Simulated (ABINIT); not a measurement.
Input of an ABINIT 10.8.3 (patched build) run:

The input run.abi:

```
pp_dirpath "./"
pseudos "Si.upf, C.upf"

acell 3.0815713524 3.0815713524 3.0815713524 Angstrom
rprim
     0.0000000000     0.7071067812     0.7071067812
     0.7071067812     0.0000000000     0.7071067812
     0.7071067812     0.7071067812     0.0000000000
ntypat 2
znucl 14 6
natom 2
typat 1 2
xred
     0.0000000000     0.0000000000     0.0000000000
     0.7500000000     0.7500000000     0.7500000000

ecut 31.0

kptopt 1
ngkpt 8 8 8
nshiftk 1
shiftk 0.0 0.0 0.0

ixc 11

nband 8
occopt 3
tsmear 0.00183747

nstep 100
tolvrs 1.0e-10

iomode 3
prtwf 0
prteig 0
prtebands 0
enunit 1
prtden 1
prtvha 1
prtvclmb 1
prtpot 1
prtelf 1
```

Potentials or basis: PseudoDojo NC SR PBE v0.4.1 standard.

Launch:

```console
$ abinit run.abi > log 2>&1
```

Question: What does it give for the band gap on the k mesh?

Answer: 1.36 eV, indirect (least direct gap 4.55 eV).

 A k mesh can miss the band edges.

Time and hardware: the PBE single point behind this (2 atoms in its input) took 13 s of wall time on one thread of Arm Neoverse N1. The host was shared with other jobs, which can slow a run.
